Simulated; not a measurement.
# How FePt3 converges under other mixers and occupations

Wanted: the cost and the effect of other mixers, smearings and limits on one cell of FePt3. We look at FePt3: its deposited structure (space group Pm-3m), with 4 atoms per cell. Source: COD entry 9013737, which need not be the ambient phase.

Program: an electronic-structure code. Level of theory: DFT PBE, PAW, plane waves, scalar-relativistic. These are calculated values, not measurements.

9 further runs of the same task are left out: 8 that didn't finish, 1 set aside as unsound or not needed.

## 1. The structure to begin with

The structure is cubic, space group Pm-3m (No. 221). Conventional cell: a = 3.864 Å, b = 3.864 Å, c = 3.864 Å, α = 90.00°, β = 90.00°, γ = 90.00°. Around Fe (site symmetry m-3m) lie 12 Pt at 2.73 Å. Around Pt (site symmetry 4/mmm) lie 4 Fe at 2.73 Å and 8 Pt at 2.73 Å.

Coordinates:

```
Fe Pt
1.0
     3.86400    0.00000    0.00000
     0.00000    3.86400    0.00000
     0.00000    0.00000    3.86400
Fe Pt
1 3
Direct
  0.00000 0.00000 0.00000
  0.00000 0.50000 0.50000
  0.50000 0.00000 0.50000
  0.50000 0.50000 0.00000
```

In tables a label like Pt4 counts atoms in the order of input.yaml; a structure file may count by element.

Changes shown after the default run: Broyden, β 0.5, preconditioner LDOS; tetrahedron occupations; direct minimisation; cutoff 250 eV; Fermi–Dirac width 0.0005 eV, no switch to direct minimisation.

The search for lower states is off throughout, and inputs that name a mixer don't switch to direct minimisation unless they say so. Spin is collinear, with starting moments Fe1 4.00 μB. β is the mixing step of the charge; the magnetisation has a step of its own, which the program sets unless it is named.

## 2. Default SCF settings

Contents of input.yaml:

```yaml
crystal:
  lattice:
    - [3.864, 0.0, 0.0]
    - [0.0, 3.864, 0.0]
    - [0.0, 0.0, 3.864]
  atoms:
    - { symbol: Fe, position: [0.0, 0.0, 0.0], spin: 4.0 }
    - { symbol: Pt, position: [0.0, 0.5, 0.5] }
    - { symbol: Pt, position: [0.5, 0.0, 0.5] }
    - { symbol: Pt, position: [0.5, 0.5, 0.0] }
magnetization:
  spin_polarized: true
hamiltonian:
  xc: pbe
  pseudopotentials: { kind: paw }
basis:
  ecutwfc: 420
kpoints:
  mp_grid: { grid: [7, 7, 7] }
scf:
  occupations: { method: fermi_dirac, width: 0.1 }
  lower_state_search: "off"
output:
  forces: true
  stress: true
  write_density: true
  write_potential: true
  elf: true
  volumetric_format: npy
```

Run with:

```bash
$ dft run input.yaml --threads 2 --pin off --max-ram 5120MiB --backend cpu --events-out ev --progress --plain --runs-dir out
```

Standard output (excerpt; [...] marks lines left out):

```text
[...]
Pseudopotentials: kind: paw
Pseudopotential: Fe, paw, valence charge 16, recommended cutoff 420 eV (normal), Fe.paw
Pseudopotential: Pt, paw, valence charge 18, recommended cutoff 420 eV (normal), Pt.paw
Functional definition: PBE
[...]
Crystal: 4 atoms, lattice volume = 57.691 Å³
Basis set: ecut = 420 eV, 1141 PW (Γ), exchange–correlation on 54×54×54 points (8 copies of the dense FFT grid, shifted against one another)
Bands: 45, of which v1, the nominal top of the filled ones, is band 35 counted from 1 (34 counted from 0)
Symmetry: 48 space group operations
Space group: Pm-3m (ITA 221), of the structure as read, at distance tolerance 3.9e-5 Å
Magnetic group: BNS 221.92 (UNI 1594), of the structure as read, at distance tolerance 3.9e-5 Å
k-points: 20 of 343
[...]
Starting moments: Σ|m| = 4 μB on 1 of 4 sites
[...]
SCF iter   1: F=—  HF=-42053.809939 eV  |F-HF|=—  |Δ(HF+E_count)|=         —  Δρ=2.20e-1 (↑6.12e-2 ↓2.20e-1)  dr2=4.87e1  dr2_m=5.93e0  M=2.198 μB ∫|m|=2.306 μB  β_m=0.30  ethr=3.10e-3  ⟨swp⟩=5.5  Hψ=5846  notcnv=0  defer=21
[...]
spin=Collinear: Kerker preconditioning applied to the charge; magnetization (m = ρ↑ − ρ↓) channel mixes plain (no charge-response kernel on spin).
[...]
spin-set hold released at iteration 7 (the charge has settled, or the pull on large starting moments outlasts its swing): the magnetisation degrees of freedom join the quasi-Newton model from the next iteration; the mixer history was flushed
[...]
SCF iter  17: F=-42050.309085 eV  HF=-42050.309085 eV  |F-HF|=8.32e-9  |Δ(HF+E_count)|=   1.71e-8  Δρ=3.03e-6 (↑5.63e-7 ↓3.03e-6)  dr2=9.39e-9  dr2_m=8.56e-10  M=4.161 μB ∫|m|=4.352 μB  ethr=1.43e-10  ⟨swp⟩=10.6  Hψ=10445  notcnv=0
[...]
SCF converged after 17 iterations
Magnetization: 4.1608 μB (37.0804 up, 32.9196 down)
Absolute magnetization: 4.3531 μB (∫|ρ↑−ρ↓|, with the PAW one-centre terms)
Spin contamination: 0.1394 ħ² per cell (⟨S²⟩ above its minimum at these occupations)
Per-site moments (μB) at R_I (Å): [(3.211947272403447, 1.127057498533238), (0.3373853518429811, 1.127057498533238), (0.33738535184298085, 1.127057498533238), (0.3373853518429807, 1.127057498533238)]
Free energy (F): -42050.309085 eV
[...]
E sigma→0 (E₀):  -42050.231887 eV
Entropy (-TS):   -0.154395 eV (-38.599 meV/atom)
Fermi energy:    22.315616 eV
[...]
--- Forces (eV/Å), atoms counted from 1 ---
  atom   1  Fe    -0.00000000     0.00000000     0.00000000
  atom   2  Pt     0.00000000    -0.00000000    -0.00000000
  atom   3  Pt     0.00000000    -0.00000000     0.00000000
  atom   4  Pt     0.00000000    -0.00000000    -0.00000000
[...]
--- Stress (GPa, compression-positive) ---
        9.196253      -0.000000       0.000000
       -0.000000       9.196253       0.000000
       -0.000000       0.000000       9.196253
  P = ⅓ Tr σ = 9.1963 GPa (91.963 kbar)
--- Band table (eV; the first three rows and the last of 40) ---
[...]
```

Run time: 6.7 s. Hardware: 2 threads of Arm Neoverse V1, shared host; peak memory 0.38 GiB.

With the default settings (MSR1 mixing, preconditioner Kerker) the run converges in 17 iterations, ferromagnetic, site moments Fe1 3.21, Pt2 0.34, Pt3 0.34, Pt4 0.34 μB, total 4.16 μB per cell, no gap on the k-mesh.

Density in a lattice plane of the grid's cell (edges 3.86 and 3.86 Å, at 0.000 of the third edge), which holds Fe and Pt. It is the smooth density of the valence electrons, not physical close to the nuclei.

Ten even steps from ' ' (0.15 e/Å³) to '@' (35.72 e/Å³):
```
##**==::                                  ::==**
----::..                                  ..::--
....                                          ..
                                                
                                                
                                                
                    ..........                  
                  ....::::::....                
                ....::::--::::....              
                ..::::------::::..              
                ....::::--::::....              
                  ....::::::....                
                    ..........                  
                                                
                                                
                                                
....                                          ..
----::..                                  ..::--
##**==::                                  ::==**
@@%%++::                                  ::++%%
```
Columns run along the first of these edges and rows up along the second, over one cell in 24 and 20 even steps from the bottom left corner. Atoms in the plane (fractional): Fe at (0.00, 0.00), Pt at (0.50, 0.50).

Spin density (up less down) in a lattice plane of the grid's cell (edges 3.86 and 3.86 Å, at 0.000 of the third edge), which holds Fe and Pt.

Values in e/Å³, 12 rows by 12 columns:
```
 4.09  2.11  0.50  0.08  0.01 -0.01 -0.01 -0.01  0.01  0.08  0.50  2.11
 0.89  0.50  0.14  0.03  0.00  0.00  0.00  0.00  0.00  0.03  0.14  0.50
 0.12  0.08  0.03  0.00  0.00  0.02  0.02  0.02  0.00  0.00  0.03  0.08
 0.02  0.01  0.00  0.00  0.04  0.09  0.10  0.09  0.04  0.00  0.00  0.01
 0.00 -0.01  0.00  0.02  0.09  0.13  0.13  0.13  0.09  0.02  0.00 -0.01
-0.01 -0.01  0.00  0.02  0.10  0.13  0.15  0.13  0.10  0.02  0.00 -0.01
 0.00 -0.01  0.00  0.02  0.09  0.13  0.13  0.13  0.09  0.02  0.00 -0.01
 0.02  0.01  0.00  0.00  0.04  0.09  0.10  0.09  0.04  0.00  0.00  0.01
 0.12  0.08  0.03  0.00  0.00  0.02  0.02  0.02  0.00  0.00  0.03  0.08
 0.89  0.50  0.14  0.03  0.00  0.00  0.00  0.00  0.00  0.03  0.14  0.50
 4.09  2.11  0.50  0.08  0.01 -0.01 -0.01 -0.01  0.01  0.08  0.50  2.11
 8.27  4.09  0.89  0.12  0.02  0.00 -0.01  0.00  0.02  0.12  0.89  4.09
```
Columns run along the first of these edges and rows up along the second, over one cell in 12 and 12 even steps from the bottom left corner. Atoms in the plane (fractional): Fe at (0.00, 0.00), Pt at (0.50, 0.50).

## 3. Broyden, β 0.5, preconditioner LDOS

input.yaml: that of step 2 with these lines changed.

```diff
@@ -22,2 +22,5 @@
   lower_state_search: "off"
+  algorithm: density_mixing
+  max_iter: 50
+  mixing: { algorithm: broyden, beta: 0.5, preconditioner: ldos }
 output:
@@ -25,5 +28 @@
   stress: true
-  write_density: true
-  write_potential: true
-  elf: true
-  volumetric_format: npy
```

Run with:

```bash
$ dft run input.yaml --threads 2 --pin off --max-ram 5120MiB --backend cpu --events-out ev --progress --plain --runs-dir out
```

Standard output (excerpt; [...] marks lines left out):

```text
[... 22 lines as in an earlier run ...]
Starting moments: Σ|m| = 4 μB on 1 of 4 sites
[... 2 lines as in an earlier run ...]
spin=Collinear: LDOS preconditioning applied to the charge; magnetization (m = ρ↑ − ρ↓) channel mixes plain (no charge-response kernel on spin).
SCF iter   1: F=—  HF=-42053.809939 eV  |F-HF|=—  |Δ(HF+E_count)|=         —  Δρ=2.20e-1 (↑6.12e-2 ↓2.20e-1)  dr2=4.87e1  dr2_m=5.93e0  M=2.198 μB ∫|m|=2.306 μB  β_m=0.50  ethr=3.10e-3  ⟨swp⟩=5.5  Hψ=5846  notcnv=0  defer=21
[...]
spin-set hold released at iteration 4 (the charge has settled, or the pull on large starting moments outlasts its swing): the magnetisation degrees of freedom join the quasi-Newton model from the next iteration; the mixer history was flushed
[...]
SCF iter  17: F=-42050.309085 eV  HF=-42050.309085 eV  |F-HF|=2.05e-9  |Δ(HF+E_count)|=   1.41e-7  Δρ=2.41e-6 (↑1.39e-6 ↓2.41e-6)  dr2=6.06e-9  dr2_m=6.09e-10  M=4.161 μB ∫|m|=4.352 μB  ethr=2.92e-11  ⟨swp⟩=3.0  Hψ=4641  notcnv=0
[...]
this state was not tested for a lower state beside it, because the mixer in use, unlike msr1, does not test its closes by its own steps (another_mixer; see scf.mixing.algorithm and scf.lower_state_search)
SCF converged after 17 iterations
Magnetization: 4.1609 μB (37.0804 up, 32.9196 down)
Absolute magnetization: 4.3532 μB (∫|ρ↑−ρ↓|, with the PAW one-centre terms)
Spin contamination: 0.1394 ħ² per cell (⟨S²⟩ above its minimum at these occupations)
Per-site moments (μB) at R_I (Å): [(3.211967475187145, 1.127057498533238), (0.33740568981881275, 1.127057498533238), (0.33740568981881286, 1.127057498533238), (0.3374056898188137, 1.127057498533238)]
Free energy (F): -42050.309085 eV
[...]
E sigma→0 (E₀):  -42050.231889 eV
Entropy (-TS):   -0.154391 eV (-38.598 meV/atom)
Fermi energy:    22.315624 eV
[... 26 lines left out: energy terms, forces, stress ...]
```

Wall time 5.7 s (2 threads of Arm Neoverse V1, shared host); peak memory 0.37 GiB.

The count stays at 17. Against the default run: the same free energy.

## 4. Tetrahedron occupations

input.yaml: that of step 3 with these lines changed.

```diff
@@ -20,7 +20,5 @@
 scf:
-  occupations: { method: fermi_dirac, width: 0.1 }
+  occupations: { method: tetrahedron }
   lower_state_search: "off"
-  algorithm: density_mixing
   max_iter: 50
-  mixing: { algorithm: broyden, beta: 0.5, preconditioner: ldos }
 output:
```

Run with:

```bash
$ dft run input.yaml --threads 2 --pin off --max-ram 5120MiB --backend cpu --events-out ev --progress --plain --runs-dir out
```

Standard output:

```text
Warning: output.forces, output.stress, relax.cell or npt_langevin: where a Kohn–Sham band that disperses or a degenerate level is filled in part under the method tetrahedron, the forces or the stress that this run publishes need not agree with its energy (scf.occupations.method in the input reference, under Limitations); prefer a smearing scheme for the forces or the stress
[... 22 lines as in an earlier run ...]
Starting moments: Σ|m| = 4 μB on 1 of 4 sites
[... 2 lines as in an earlier run ...]
SCF iter   1: F=—  HF=-42053.735889 eV  |F-HF|=—  |Δ(HF+E_count)|=         —  Δρ=2.21e-1 (↑6.16e-2 ↓2.21e-1)  dr2=4.90e1  dr2_m=5.94e0  M=2.192 μB ∫|m|=2.304 μB  β_m=0.30  ethr=3.10e-3  ⟨swp⟩=5.4  Hψ=6039  notcnv=0
preconditioner: auto → Kerker (q_TF=auto, 2.818 Å⁻¹)  [metal: no gap  n_scr=26 (ndim 8)  ℏωp=30.1 eV  f_vac=0.000]
[... 1 line as in an earlier run ...]
SCF iter   2: F=—  HF=-42053.075199 eV  |F-HF|=—  |Δ(HF+E_count)|=   6.61e-1  Δρ=1.17e-1 (↑1.17e-1 ↓9.75e-2)  dr2=2.34e1  dr2_m=8.32e-2  M=4.134 μB ∫|m|=4.256 μB  β_m=0.30  ethr=3.10e-3  ⟨swp⟩=3.2  Hψ=3915  notcnv=0  defer=124
SCF iter   3: F=—  HF=-42050.543144 eV  |F-HF|=—  |Δ(HF+E_count)|=    2.53e0  Δρ=4.12e-2 (↑3.63e-2 ↓4.12e-2)  dr2=2.57e0  dr2_m=4.50e-2  M=4.308 μB ∫|m|=4.403 μB  β_m=0.30  ethr=3.10e-3  ⟨swp⟩=2.9  Hψ=3527  notcnv=0  defer=145
SCF iter   4: F=—  HF=-42051.385508 eV  |F-HF|=—  |Δ(HF+E_count)|=   8.42e-1  Δρ=1.76e-1 (↑2.94e-2 ↓1.76e-1)  dr2=2.55e1  dr2_m=3.36e0  M=2.688 μB ∫|m|=2.857 μB  β_m=0.30  ethr=3.10e-3  ⟨swp⟩=2.8  Hψ=3593  notcnv=0  defer=145
SCF iter   5: F=—  HF=-42050.369336 eV  |F-HF|=—  |Δ(HF+E_count)|=    1.02e0  Δρ=4.01e-2 (↑2.67e-2 ↓4.01e-2)  dr2=3.07e0  dr2_m=4.72e-2  M=4.347 μB ∫|m|=4.518 μB  β_m=0.30  ethr=3.10e-3  ⟨swp⟩=2.5  Hψ=3334  notcnv=0  defer=125
SCF iter   6: F=—  HF=-42050.188942 eV  |F-HF|=—  |Δ(HF+E_count)|=   1.80e-1  Δρ=1.39e-2 (↑1.39e-2 ↓9.88e-3)  dr2=4.49e-2  dr2_m=6.42e-2  M=4.170 μB ∫|m|=4.338 μB  β_m=0.30  ethr=3.10e-3  ⟨swp⟩=2.0  Hψ=2259  notcnv=0  defer=148
SCF iter   7: F=—  HF=-42050.202388 eV  |F-HF|=—  |Δ(HF+E_count)|=   1.34e-2  Δρ=1.18e-2 (↑1.04e-2 ↓1.18e-2)  dr2=1.75e-3  dr2_m=6.43e-2  M=4.115 μB ∫|m|=4.298 μB  β_m=0.30  ethr=6.41e-5  ⟨swp⟩=2.2  Hψ=2492  notcnv=0  defer=147
Mixer restart at iter 7: flushing history
[... 1 line as in an earlier run ...]
SCF iter   8: F=—  HF=-42050.221693 eV  |F-HF|=—  |Δ(HF+E_count)|=   1.93e-2  Δρ=1.58e-2 (↑7.37e-3 ↓1.58e-2)  dr2=5.39e-2  dr2_m=7.03e-2  M=4.050 μB ∫|m|=4.245 μB  β_m=0.30  ethr=2.50e-6  ⟨swp⟩=2.2  Hψ=3003  notcnv=0  defer=147
SCF iter   9: F=—  HF=-42050.227148 eV  |F-HF|=—  |Δ(HF+E_count)|=   5.45e-3  Δρ=8.15e-3 (↑8.15e-3 ↓3.37e-3)  dr2=2.98e-2  dr2_m=1.31e-2  M=4.170 μB ∫|m|=4.364 μB  β_m=0.08  ethr=2.50e-6  ⟨swp⟩=3.0  Hψ=3386  notcnv=0  defer=147
SCF iter  10: F=—  HF=-42050.233562 eV  |F-HF|=—  |Δ(HF+E_count)|=   6.41e-3  Δρ=5.88e-3 (↑5.88e-3 ↓4.15e-3)  dr2=3.15e-3  dr2_m=1.21e-2  M=4.134 μB ∫|m|=4.337 μB  β_m=0.62  ethr=2.50e-6  ⟨swp⟩=2.4  Hψ=2659  notcnv=0  defer=147
SCF iter  11: F=—  HF=-42050.243298 eV  |F-HF|=—  |Δ(HF+E_count)|=   9.74e-3  Δρ=8.72e-4 (↑8.72e-4 ↓7.39e-4)  dr2=6.67e-4  dr2_m=1.19e-4  M=4.146 μB ∫|m|=4.369 μB  β_m=0.74  ethr=2.50e-6  ⟨swp⟩=3.0  Hψ=3403  notcnv=0  defer=147
SCF iter  12: F=—  HF=-42050.243797 eV  |F-HF|=—  |Δ(HF+E_count)|=   4.98e-4  Δρ=8.39e-4 (↑3.64e-4 ↓8.39e-4)  dr2=6.16e-4  dr2_m=7.97e-5  M=4.155 μB ∫|m|=4.380 μB  β_m=0.87  ethr=9.53e-7  ⟨swp⟩=2.3  Hψ=2416  notcnv=0  defer=146
SCF iter  13: F=—  HF=-42050.244124 eV  |F-HF|=—  |Δ(HF+E_count)|=   3.28e-4  Δρ=4.86e-4 (↑1.19e-4 ↓4.86e-4)  dr2=2.46e-4  dr2_m=1.91e-5  M=4.150 μB ∫|m|=4.377 μB  β_m=0.85  ethr=8.79e-7  ⟨swp⟩=2.0  Hψ=1901  notcnv=0  defer=146
SCF iter  14: F=—  HF=-42050.244162 eV  |F-HF|=—  |Δ(HF+E_count)|=   3.77e-5  Δρ=2.47e-4 (↑2.92e-5 ↓2.47e-4)  dr2=5.61e-5  dr2_m=6.48e-6  M=4.154 μB ∫|m|=4.381 μB  β_m=0.93  ethr=3.51e-7  ⟨swp⟩=2.0  Hψ=1810  notcnv=0  defer=146
SCF iter  15: F=—  HF=-42050.244173 eV  |F-HF|=—  |Δ(HF+E_count)|=   1.10e-5  Δρ=4.16e-5 (↑1.19e-5 ↓4.16e-5)  dr2=1.46e-6  dr2_m=1.52e-7  M=4.157 μB ∫|m|=4.384 μB  β_m=0.96  ethr=8.02e-8  ⟨swp⟩=1.0  Hψ=1671  notcnv=0  defer=146
SCF iter  16: F=—  HF=-42050.244166 eV  |F-HF|=—  |Δ(HF+E_count)|=   6.71e-6  Δρ=1.86e-5 (↑4.81e-6 ↓1.86e-5)  dr2=2.51e-7  dr2_m=2.96e-8  M=4.157 μB ∫|m|=4.384 μB  β_m=0.98  ethr=2.09e-9  ⟨swp⟩=2.0  Hψ=2008  notcnv=0  defer=146
SCF iter  17: F=-42050.244164 eV  HF=-42050.244164 eV  |F-HF|=2.05e-8  |Δ(HF+E_count)|=   2.08e-6  Δρ=5.38e-6 (↑1.53e-6 ↓5.38e-6)  dr2=2.54e-8  dr2_m=2.37e-9  M=4.157 μB ∫|m|=4.384 μB  ethr=1.43e-10  ⟨swp⟩=7.0  Hψ=6082  notcnv=0
the band table was not solved further: it holds the bands as the self-consistency loop left them (on a frozen-density pass, as that pass's own solve left them): under tetrahedron occupations the density rests on a record of the degenerate levels that were filled as one, which a solve that changes the bands would l [...]
SCF 1 converged in 17 iterations: F = -42050.244164 eV  dr2 = 2.54e-8
this state was not tested for a lower state beside it, because cold or Methfessel-Paxton smearing, or corrected tetrahedra, fill the levels in a way that the test cannot read (fill_not_monotonic; see scf.lower_state_search)
SCF converged after 17 iterations
Magnetization: 4.1570 μB (37.0785 up, 32.9215 down)
Absolute magnetization: 4.3852 μB (∫|ρ↑−ρ↓|, with the PAW one-centre terms)
Spin contamination: 0.1356 ħ² per cell (⟨S²⟩ above its minimum at these occupations)
Per-site moments (μB) at R_I (Å): [(3.2064224651665243, 1.127057498533238), (0.3445142304835919, 1.127057498533238), (0.3445142304835928, 1.127057498533238), (0.3445142304835922, 1.127057498533238)]
Free energy (F): -42050.244164 eV
Harris-Foulkes:  -42050.244164 eV  (|F-HF|=2.05e-8)
Internal energy: -42050.241467 eV  (E = F + TS)
E sigma→0 (E₀):  -42050.244164 eV
Entropy (-TS):   -0.002697 eV (-0.674 meV/atom)
Fermi energy:    22.341529 eV
--- Per-component energies (eV) ---
  E_band       = -621.661959
  E_kinetic    = 2261.039082
  E_local      = -6566.649428  (includes V_loc(G=0)·N_el)
  E_nonlocal   = 822.344726
  E_hartree    = 2545.239731
  E_xc         = -903.839747
  E_vxc        = -1061.138962  (∫ρ·V_xc dr)
  E_paw        = -29730.584874  (= ΣΔE_a)
  E_vpaw       = -1167.743661  (= ΣTr[D̂ρ^β])
  E_aug_tail   = 0.001453  (compensation charges beyond the density's cutoff)
  E_ewald      = -10477.792411
  E_smearing   = -0.002697  (= −TS)
  E_closure    = -0.000000  (closes the sum)
  Σ components = -42050.244164   (vs F -42050.244164, Δ=0.00e0)
--- Forces (eV/Å), atoms counted from 1 ---
  atom   1  Fe     0.00000000    -0.00000000    -0.00000000
  atom   2  Pt     0.00000000    -0.00000000     0.00000000
  atom   3  Pt     0.00000000    -0.00000000    -0.00000000
  atom   4  Pt     0.00000000    -0.00000000    -0.00000000
  max |Σ_I F_I| component: 2.35e-28 eV/Å
--- Stress (GPa, compression-positive) ---
        9.088415       0.000000      -0.000000
       -0.000000       9.088415       0.000000
       -0.000000       0.000000       9.088415
  P = ⅓ Tr σ = 9.0884 GPa (90.884 kbar)
--- Band table (eV; the first three rows and the last of 40) ---
  k-point 0 ↑: bands = ["-76.4325", "-76.3911", "-76.3911", "-67.2842", "-33.3197", "-33.3197", "-33.3197", "-30.8653", "-30.8653", "-30.8653", "-30.6180", "-30.6180", "-30.6180", "-30.4938", "-30.4938", "-30.4938", "12.1007", "14.8498", "15.4927", "15.4927", "15.7137", "15.7137", "15.7137", "18.4205", "18.4205", "18.4205", "19.8656", "19.8656", "21.3006", "21.3006", "21.3006", "21.4467", "21.4467", "22.2623", "22.7525", "22.7525", "22.7525", "23.8369", "23.8369", "23.8369", "30.7198", "30.7198", "31.9675", "33.0975", "33.0975"]
  k-point 1 ↑: bands = ["-76.4307", "-76.3929", "-76.3911", "-67.2842", "-33.3194", "-33.3194", "-33.3193", "-30.8555", "-30.8555", "-30.8485", "-30.6209", "-30.6209", "-30.6187", "-30.5137", "-30.5015", "-30.5015", "12.3708", "15.0250", "15.5747", "15.6984", "15.8131", "15.8732", "15.8732", "18.2766", "18.5324", "18.5324", "19.7359", "19.9020", "20.7014", "20.7014", "21.1597", "21.2880", "21.3843", "21.9211", "21.9211", "22.0217", "22.6896", "22.7532", "25.1362", "25.1362", "30.5958", "30.6315", "32.8721", "33.1806", "33.1806"]
  k-point 2 ↑: bands = ["-76.4258", "-76.3978", "-76.3911", "-67.2842", "-33.3186", "-33.3186", "-33.3182", "-30.8308", "-30.8308", "-30.8006", "-30.6300", "-30.6300", "-30.6204", "-30.5686", "-30.5189", "-30.5189", "13.1350", "15.4411", "15.7628", "16.0898", "16.2460", "16.3435", "16.3435", "17.8995", "18.8639", "18.8639", "19.4014", "19.4448", "19.4448", "19.9941", "20.3702", "20.7725", "21.0413", "21.0413", "21.0724", "21.2628", "21.5373", "22.7547", "27.0349", "27.0349", "29.8987", "30.3042", "32.4335", "32.4335", "33.0161"]
  k-point 19 ↓: bands = ["-76.1949", "-76.1929", "-76.1929", "-63.6205", "-30.7438", "-30.5607", "-30.5607", "-30.5598", "-30.2889", "-30.2889", "-30.2356", "-30.2356", "-30.2347", "-29.7175", "-29.7148", "-29.7148", "15.2936", "15.4447", "15.5106", "15.5106", "18.2978", "18.2978", "18.5072", "18.9070", "19.2815", "19.2815", "19.9339", "19.9339", "20.8179", "20.8715", "20.8715", "21.3557", "22.5768", "22.8400", "22.8400", "23.1439", "23.1439", "23.6817", "23.6869", "23.6869", "28.1191", "28.1191", "28.7971", "30.2159", "37.2758"]
```

Wall time 5 s (2 threads of Arm Neoverse V1, shared host); peak memory 0.37 GiB.

17 iterations, as in the default run; free energy shifted by +16.2 meV/atom, zero-width estimate shifted by -3.1 meV/atom, pressure 9.1 GPa against 9.2.

(Part 1 of 2 ends here.)
